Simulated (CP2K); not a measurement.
# NiO2 (R-3m) in CP2K: further runs, part 2 of 2

CP2K 2026.2.

## (3) Single point, LDA, collinear spin, ferromagnetic start

Contents of nio2_scf.py:

```python
from ase.io import read
from ase.calculators.cp2k import CP2K

atoms = read('NiO2.cif')

inp = """
&FORCE_EVAL
  &DFT
    BASIS_SET_FILE_NAME BASIS_MOLOPT
    POTENTIAL_FILE_NAME GTH_POTENTIALS
    UKS T
    MULTIPLICITY 3
    &MGRID
      CUTOFF 600
      REL_CUTOFF 60
      NGRIDS 4
    &END MGRID
    &QS
      METHOD GPW
      EPS_DEFAULT 1.0E-10
    &END QS
    &KPOINTS
      SCHEME MONKHORST-PACK 8 8 8
      GAMMA_CENTERED T
    &END KPOINTS
    &SCF
      SCF_GUESS ATOMIC
      EPS_SCF 1.0E-6
      MAX_SCF 150
      ADDED_MOS 15 17
      CHOLESKY OFF
      EPS_EIGVAL 1.0E-7
      &DIAGONALIZATION ON
        ALGORITHM STANDARD
      &END DIAGONALIZATION
      &MIXING ON
        METHOD BROYDEN_MIXING
        ALPHA 0.2
        BETA 1.5
        NBUFFER 10
      &END MIXING
      &SMEAR ON
        METHOD FERMI_DIRAC
        ELECTRONIC_TEMPERATURE [K] 1160.452
      &END SMEAR
    &END SCF
    &XC
      &XC_FUNCTIONAL
        &LDA_X
        &END LDA_X
        &LDA_C_PW
        &END LDA_C_PW
      &END XC_FUNCTIONAL
    &END XC
    &PRINT
      &KPOINTS ON
      &END KPOINTS
      &MULLIKEN ON
      &END MULLIKEN
      &MO ON
        ENERGIES T
        OCCUPATION_NUMBERS T
        &EACH
          QS_SCF 0
        &END EACH
        ADD_LAST NUMERIC
      &END MO
    &END PRINT
  &END DFT
  &SUBSYS
    &KIND Ni
      BASIS_SET DZVP-MOLOPT-SR-GTH-q18
      POTENTIAL GTH-PADE-q18
      MAGNETIZATION 1.0
    &END KIND
    &KIND O
      BASIS_SET DZVP-MOLOPT-SR-GTH-q6
      POTENTIAL GTH-PADE-q6
    &END KIND
    &PRINT
      &ATOMIC_COORDINATES ON
      &END ATOMIC_COORDINATES
      &CELL ON
      &END CELL
    &END PRINT
  &END SUBSYS
  &PRINT
    &FORCES ON
    &END FORCES
  &END PRINT
&END FORCE_EVAL
"""
calc = CP2K(command='cp2k.psmp -s', label='nio2_scf', inp=inp, print_level='LOW', stress_tensor=True,
            basis_set=None, basis_set_file=None, pseudo_potential=None, potential_file=None,
            xc=None, cutoff=None, max_scf=None, uks=None, multiplicity=None, poisson_solver=None, force_eval_method='Quickstep')
atoms.calc = calc

print('energy (eV):', atoms.get_potential_energy())
print('forces (eV/A):')
print(atoms.get_forces())
print('stress (eV/A^3, Voigt):', atoms.get_stress())
```

Contents of NiO2.cif:

```cif
data_NiO2
_cell_length_a 7.15975381
_cell_length_b 7.15975381
_cell_length_c 7.15975381
_cell_angle_alpha 22.58698787
_cell_angle_beta 22.58698787
_cell_angle_gamma 22.58698787
_space_group_name_H-M_alt 'P1'
_space_group_name_Hall 'P 1'
_space_group_IT_number 1
loop_
_space_group_symop_operation_xyz
'x,y,z'
loop_
_atom_site_label
_atom_site_type_symbol
_atom_site_symmetry_multiplicity
_atom_site_Wyckoff_symbol
_atom_site_fract_x
_atom_site_fract_y
_atom_site_fract_z
_atom_site_occupancy
Ni1 Ni 1 a 0.0000000000 0.0000000000 0.0000000000 1
O1 O 1 a 0.3787890000 0.3787890000 0.3787890000 1
O2 O 1 a 0.6212110000 0.6212110000 0.6212110000 1
```

Potentials or basis: GTH_POTENTIALS Ni GTH-PADE-q18, O GTH-PADE-q6; DZVP-MOLOPT-SR-GTH basis.

The run is started by

```bash
> OMP_NUM_THREADS=1 python nio2_scf.py
```

What it wrote:

```text
energy (eV): -5475.1193172455
forces (eV/A):
[[ 8.60377891e-11  1.51085815e-11  1.71998295e-11]
 [-7.99608376e-01 -1.59683498e-01 -9.46448889e-02]
 [ 7.99608376e-01  1.59683498e-01  9.46448889e-02]]
stress (eV/A^3, Voigt): [ 0.03454099  0.05093063  0.05137223 -0.00040348 -0.00202051 -0.00340898]
```

cp2k_output:

```text

 CP2K| version string:                                       CP2K version 2026.2
 CP2K| Input file name                                              nio2_scf.inp

 GLOBAL| Force Environment number                                              1
 GLOBAL| Basis set file name                                        BASIS_MOLOPT
 GLOBAL| Potential file name                                      GTH_POTENTIALS
 GLOBAL| MM Potential file name                                     MM_POTENTIAL
 GLOBAL| Coordinate file name                                      __STD_INPUT__
 GLOBAL| Method name                                                        CP2K
 GLOBAL| Project name                                                   nio2_scf
 GLOBAL| Run type                                                   ENERGY_FORCE
 GLOBAL| FFT library                                                       FFTW3
[... 6 lines left out ...]
 GLOBAL| Total number of message passing processes                             1
 GLOBAL| Number of threads for this process                                    1
 GLOBAL| CPU model name                                                  UNKNOWN

 CELL| Volume [angstrom^3]:                                            47.497068
 CELL| Vector a [angstrom]:       7.160     0.000     0.000   |a| =     7.159754
 CELL| Vector b [angstrom]:       6.611     2.750     0.000   |b| =     7.159754
 CELL| Vector c [angstrom]:       6.611     1.320     2.412   |c| =     7.159754
 CELL| Angle (b,c), alpha [degree]:                                    22.586988
 CELL| Angle (a,c), beta  [degree]:                                    22.586988
 CELL| Angle (a,b), gamma [degree]:                                    22.586988
 CELL| Numerically orthorhombic:                                              NO
 CELL| Periodicity                                                           XYZ

 CELL_REF| Volume [angstrom^3]:                                        47.497068
 CELL_REF| Vector a [angstrom     7.160     0.000     0.000   |a| =     7.159754
 CELL_REF| Vector b [angstrom     6.611     2.750     0.000   |b| =     7.159754
 CELL_REF| Vector c [angstrom     6.611     1.320     2.412   |c| =     7.159754
 CELL_REF| Angle (b,c), alpha [degree]:                                22.586988
 CELL_REF| Angle (a,c), beta  [degree]:                                22.586988
 CELL_REF| Angle (a,b), gamma [degree]:                                22.586988
 CELL_REF| Numerically orthorhombic:                                          NO
 CELL_REF| Periodicity                                                       XYZ
[... 10 lines left out ...]

  Total number of            - Atomic kinds:                                   2
                             - Atoms:                                          3
                             - Shell sets:                                     3
                             - Shells:                                        18
                             - Primitive Cartesian functions:                 16
                             - Cartesian basis functions:                     59
                             - Spherical basis functions:                     52

  Maximum angular momentum of- Orbital basis functions:                        3
                             - Local part of the GTH pseudopotential:          2
[... 126 lines left out ...]
    19 Broy./Diag. 0.20E+00     0.00006796      -201.2068477253 -9.96E-05
    20 Broy./Diag. 0.20E+00     0.00001698      -201.2069320969 -8.44E-05
    21 Broy./Diag. 0.20E+00     0.00002020      -201.2069337508 -1.65E-06
    22 Broy./Diag. 0.20E+00     0.00000304      -201.2069386695 -4.92E-06
    23 Broy./Diag. 0.20E+00     0.00000345      -201.2069420060 -3.34E-06
    24 Broy./Diag. 0.20E+00     0.00000036      -201.2069397205  2.29E-06

  *** SCF run converged in    24 steps ***

  Electronic density on regular grids:        -29.9999999723        0.0000000277
  Core density on regular grids:               29.9999999994       -0.0000000006
  Total charge density on r-space grids:        0.0000000271
  Total charge density g-space grids:           0.0000000271

  Overlap energy of the core charge distribution:               0.00000000000002
  Self energy of the core charge distribution:               -343.16306392702791
  Core Hamiltonian energy:                                     96.04419769517503
  Hartree energy:                                              69.29519777983148
  Exchange-correlation energy:                                -23.38322528884410
  Electronic entropic energy:                                  -0.00004597964685
  Fermi energy:                                                 0.01629778676850

  Total energy:                                              -201.20693972054491
  Total energy (extrapolated to T->0):                       -201.20691673072147

 MO| ALPHA EIGENVALUES AND OCCUPATION NUMBERS FOR K POINT 1
 MO|
 MO|  Index      Eigenvalue [a.u.]        Eigenvalue [eV]             Occupation
 MO|      1              -3.740624            -101.787542               1.000000
 MO|      2              -2.306704             -62.768611               1.000000
 MO|      3              -2.306704             -62.768611               1.000000
 MO|      4              -2.296476             -62.490297               1.000000
 MO|      5              -0.710625             -19.337087               1.000000
 MO|      6              -0.623228             -16.958894               1.000000
[... 208 lines left out ...]
 MO|     30               1.463963              39.836471               0.000000
 MO|     31               1.509922              41.087071               0.000000
 MO| Sum:                                                              15.002439
 MO| E(Fermi):            0.016298 a.u.          0.443485 eV

 [... the levels of further k-points ...]

  Integrated spin density:                                         -0.0000000231
  Integrated absolute spin density:                                 0.0000055414

 !-----------------------------------------------------------------------------!
                     Mulliken Population Analysis

 #  Atom  Element  Kind  Atomic population (alpha,beta) Net charge  Spin moment
       1     Ni       1         8.890095     8.890091     0.219814     0.000004
       2     O        2         3.054953     3.054954    -0.109907    -0.000002
       3     O        2         3.054953     3.054954    -0.109907    -0.000002
 # Total charge and spin       15.000000    15.000000     0.000000    -0.000000

 !-----------------------------------------------------------------------------!

 ENERGY| Total FORCE_EVAL ( QS ) energy [hartree]           -201.206941407588289

 FORCES| Atomic forces [hartree/bohr]
 FORCES|   Atom     x               y               z               |f|
 FORCES|      1  1.67316875E-12  2.93815155E-13  3.34483458E-13   1.73138678E-12
 FORCES|      2 -1.55499085E-02 -3.10534988E-03 -1.84055020E-03   1.59634106E-02
 FORCES|      3  1.55499085E-02  3.10534988E-03  1.84055020E-03   1.59634106E-02
 FORCES| Sum     1.69359665E-12  2.93870830E-13  4.02706731E-13
 FORCES| Total atomic force                                       1.76544680E-12

 STRESS| Analytical stress tensor [bar]
 STRESS|                        x                   y                   z
 STRESS|      x       -5.53407567690E+04   5.46178197400E+03   3.23721437339E+03
 STRESS|      y        5.46178197400E+03  -8.15998522001E+04   6.46446385633E+02
 STRESS|      z        3.23721437339E+03   6.46446385633E+02  -8.23073735860E+04
 STRESS| 1/3 Trace                                            -7.30826608517E+04
 STRESS| Determinant                                          -3.68327005098E+14

 STRESS| Eigenvectors and eigenvalues of the analytical stress tensor [bar]
 STRESS|                        1                   2                   3
 STRESS| Eigenvalues  -8.26905897870E+04  -8.26905250442E+04  -5.38668677240E+04
 STRESS|      x          -0.226083536241     -0.004562780592      0.974097231119
 STRESS|      y           0.848084480365     -0.492860625767      0.194527935611
 STRESS|      z           0.479206582598      0.870096307659      0.115297296555
```

cp2k_input:

```text
!!! Generated by ASE !!!
&FORCE_EVAL
   METHOD Quickstep
   STRESS_TENSOR ANALYTICAL
   &DFT
      BASIS_SET_FILE_NAME BASIS_MOLOPT
      POTENTIAL_FILE_NAME GTH_POTENTIALS
      UKS T
      MULTIPLICITY 3
      &MGRID
         CUTOFF 600
         REL_CUTOFF 60
         NGRIDS 4
      &END MGRID
      &QS
         METHOD GPW
         EPS_DEFAULT 1.0E-10
      &END QS
      &KPOINTS
         SCHEME MONKHORST-PACK 8 8 8
         GAMMA_CENTERED T
      &END KPOINTS
      &SCF
         SCF_GUESS ATOMIC
         EPS_SCF 1.0E-6
         MAX_SCF 150
         ADDED_MOS 15 17
         CHOLESKY OFF
         EPS_EIGVAL 1.0E-7
         &DIAGONALIZATION ON
            ALGORITHM STANDARD
         &END DIAGONALIZATION
         &MIXING ON
            METHOD BROYDEN_MIXING
            ALPHA 0.2
            BETA 1.5
            NBUFFER 10
         &END MIXING
         &SMEAR ON
            METHOD FERMI_DIRAC
            ELECTRONIC_TEMPERATURE [K] 1160.452
         &END SMEAR
      &END SCF
      &XC
         &XC_FUNCTIONAL
            &LDA_X
            &END LDA_X
            &LDA_C_PW
            &END LDA_C_PW
         &END XC_FUNCTIONAL
      &END XC
      &PRINT
         &KPOINTS ON
         &END KPOINTS
         &MULLIKEN ON
         &END MULLIKEN
         &MO ON
            ENERGIES T
            OCCUPATION_NUMBERS T
            ADD_LAST NUMERIC
            &EACH
               QS_SCF 0
            &END EACH
         &END MO
      &END PRINT
   &END DFT
   &SUBSYS
      &KIND Ni
         BASIS_SET DZVP-MOLOPT-SR-GTH-q18
         POTENTIAL GTH-PADE-q18
         MAGNETIZATION 1.0
      &END KIND
      &KIND O
         BASIS_SET DZVP-MOLOPT-SR-GTH-q6
         POTENTIAL GTH-PADE-q6
      &END KIND
      &PRINT
         &ATOMIC_COORDINATES ON
         &END ATOMIC_COORDINATES
         &CELL ON
         &END CELL
      &END PRINT
      &COORD
         Ni 0.000000000000000000e+00 0.000000000000000000e+00 0.000000000000000000e+00
         O 7.720067906558295334e+00 1.541710177206774279e+00 9.137763276616697183e-01
         O 1.266085103923552779e+01 2.528392643114762084e+00 1.498586036772539432e+00
      &END COORD
      &CELL
         PERIODIC XYZ
         A 7.159753809999999774e+00 0.000000000000000000e+00 0.000000000000000000e+00
         B 6.610582567896910788e+00 2.749958678385366895e+00 0.000000000000000000e+00
         C 6.610582567896910788e+00 1.320144141936170135e+00 2.412362364434209372e+00
      &END CELL
   &END SUBSYS
   &PRINT
      &FORCES ON
      &END FORCES
      &STRESS_TENSOR ON
      &END STRESS_TENSOR
   &END PRINT
&END FORCE_EVAL
&GLOBAL
   PROJECT nio2_scf
   PRINT_LEVEL LOW
&END GLOBAL
```

What came out:

- Free energy: -5475.1193 eV
- Pressure: -7.3 GPa
- Largest force: 0.821 eV/Å
- Net moment: 0.00 μB per cell
- Absolute moment: 0.00 μB per cell
- Mulliken charges: Ni +0.22; O -0.11 e

Forces on the atoms (eV/Å):
```
Ni   0.000  0.000  0.000
O   -0.800 -0.160 -0.095
O    0.800  0.160  0.095
```

Stress tensor (GPa, compression positive):
```
-5.53  0.55  0.32
 0.55 -8.16  0.06
 0.32  0.06 -8.23
```

Caveat: Mulliken charges move with the basis; the basis of atomic orbitals isn't converged, which shifts pressures, moduli and gaps.
